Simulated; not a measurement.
LaGe

Level of theory: DFT, r²SCAN, scalar-relativistic, no spin polarisation; plane waves to 500 eV with PAW datasets, 8×8×4 k-mesh, Gaussian smearing of 0.05 eV; PAW files: the program's generated set soft_2.

```
La Ge
1.0
     2.29062   -6.97919    0.00000
     2.29062    6.97919    0.00000
     0.00000    0.00000    6.74666
La Ge
4 4
Direct
  0.95393 0.04607 0.75000
  0.04607 0.95393 0.25000
  0.77361 0.22639 0.25000
  0.22639 0.77361 0.75000
  0.59981 0.40019 0.55694
  0.40019 0.59981 0.05694
  0.40019 0.59981 0.44306
  0.59981 0.40019 0.94306
```

The chain of runs began from a cell as deposited in COD, expanded in volume.

The run above is the reference. The same cell was run again with other input settings; several of them aren't fit for production, so the rows show the settings' effect and aren't properties of the material.

```tsv
keys changed	outcome	ΔE (meV/atom)	P (GPa)	gap on the mesh (eV)	cell moment (μB)	largest force component (eV/Å)	SCF iterations	rough core-seconds	new warnings
none (reference)	converged	0.0	0.0	metal	–	0.009	–	–	–
scf.eigensolver.kind: "davidson"; basis.precision: "f64"; hamiltonian.pseudopotentials: {"kind": "nc", "accuracy": "standard"}	converged	–	-3.3	metal	–	0.184	11	200	cutoff below recommended; pbe made norm conserving files
scf.mixing.preconditioner: "resta"; scf.occupations.width: 0.05 → null; scf.occupations.method: "gaussian" → "tetrahedron"; hamiltonian.xc: "r2scan" → "lda"	converged	–	-4.4	metal	–	0.048	8	80	band table not solved further; tetrahedron derivatives may miss energy slope
basis.ecutwfc: 500 → "250 eV"; scf.mixing.preconditioner: "none"; kpoints.mp_grid.shift: [0.5, 0.5, 0.5]	converged	806.4	-0.3	metal	–	0.071	9	40	cutoff below recommended
scf.n_extra_bands: 8	converged	0.0	0.0	metal	–	0.009	9	130	–
```

ΔE is the energy with the smearing extrapolated to zero. It is left out where the change alters the Hamiltonian or the spin treatment. The varied runs start from atomic densities (corrected by the program's trained start where that serves), with the default search for lower states unless a row changes it.

Problem. What happens with these changes: scf.occupations.method: "gaussian" → "cold"; scf.occupations.width: 0.05 → 0.2; hamiltonian.pseudopotentials: {"kind": "paw", "source": "jth"}; scf.mixing.preconditioner: "resta"?

Solution. outcome converged, P (GPa) 0.2, gap on the mesh (eV) metal, largest force component (eV/Å) 0.022, SCF iterations 10, rough core-seconds 160, new warnings cutoff below recommended; radial quadrature taken.

Other pseudopotential files need their own cutoff; where it is too low, pressure and moments show the cutoff and not the files.

3 further runs (cut off, refused for memory, with changed atoms or starts, or in doubt) are left out.

Of the reference: Scalar-relativistic only: spin–orbit splittings of the heavy atoms' levels are missing.

Hardware used for the timed runs behind this: 4 threads of Arm Neoverse V1. The hosts were shared, and the program was a development build.
